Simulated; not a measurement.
# Field gradients of LuAsO4 from run to run

Cell of run 1: a structure deposited in the COD, atoms as given.

Space group I4_1/amd:1 (No. 141); a = 6.9490, c = 6.2270 Å.

| site | Wyckoff | site symmetry | x | y | z |
| --- | --- | --- | --- | --- | --- |
| Lu | 4a | -4m2 | 0.0000 | 0.5000 | 0.2500 |
| As | 4b | -4m2 | 0.0000 | 0.0000 | 0.5000 |
| O | 16h | .m. | 0.0000 | 0.1833 | 0.3239 |

One atom of each set is listed; the run and its k-mesh use a cell of 12 atoms with edges of 5.82, 5.82, 5.82 Å.

Relaxed positions (PBE, cell held):

Lu (0.0000, 0.5000, 0.2500)
As (0.0000, 0.0000, 0.5000)
O (0.0000, 0.1842, 0.3210)

All runs are DFT with the program (plane waves and PAW, scalar-relativistic unless spin–orbit coupling is named, Γ-centred meshes, Fermi–Dirac smearing where given) in this cell.

Run 1: PBE, atoms as given; 420 eV, 5×5×5 k-points, smearing 0.02 eV.
Run 2: PBE, atoms relaxed; 420 eV, 5×5×5 k-points, smearing 0.02 eV.
Run 3: r2SCAN, at the relaxed atoms; 500 eV, 5×5×5 k-points, smearing 0.02 eV.
Run 4: PBE with spin–orbit coupling, at the relaxed atoms; 420 eV, 5×5×5 k-points, smearing 0.02 eV.

```json
{"run": "1", "Lu V_zz (η)": "2.50 (0.00)", "As V_zz (η)": "-3.08 (0.00)", "O V_zz (η)": "12.43 (0.18)"}
{"run": "2", "Lu V_zz (η)": "?", "As V_zz (η)": "?", "O V_zz (η)": "?"}
{"run": "3", "Lu V_zz (η)": "3.85 (0.00)", "As V_zz (η)": "-3.43 (0.00)", "O V_zz (η)": "13.08 (0.13)"}
{"run": "4", "Lu V_zz (η)": "2.88 (0.00)", "As V_zz (η)": "-3.05 (0.00)", "O V_zz (η)": "12.86 (0.16)"}
```

V_zz in 10²¹ V/m².

Problem. Estimate the row of run 2.

Solution. Lu: 2.94 (0.00); As: -3.09 (0.00); O: 12.85 (0.16). It lies nearest to run 4, from whose tensors on these sites it differs by 0.06 at most (largest principal value of the difference, on Lu). Taken one at a time, the functional (r2SCAN with its higher cutoff) moves the tensors on these sites by up to 0.91 (largest principal value of the change, on Lu), the positions of the atoms (as given or relaxed) by 0.46 (O), spin–orbit coupling by 0.06 (Lu).

In runs 1, 3 the atoms aren't at the calculated equilibrium (largest force 0.76, 0.56 eV/Å). The cell isn't the equilibrium one in runs 1, 2, 4 (calculated pressure 7, 6, 5 GPa), and the entry's cell may itself be off.

Cost: 4 timed runs behind this (inputs of 12 atoms) needed 41 s to 4.7 min of wall time each, on one thread of Intel Xeon at 2.5 GHz (Skylake/Cascade Lake). Launch command: `dft run input.yaml --threads 1 --pin off --max-ram 3072MiB --backend cpu --events-out ev --progress --plain --runs-dir out`. The hosts were shared, so the times are rough. The program was a development build.
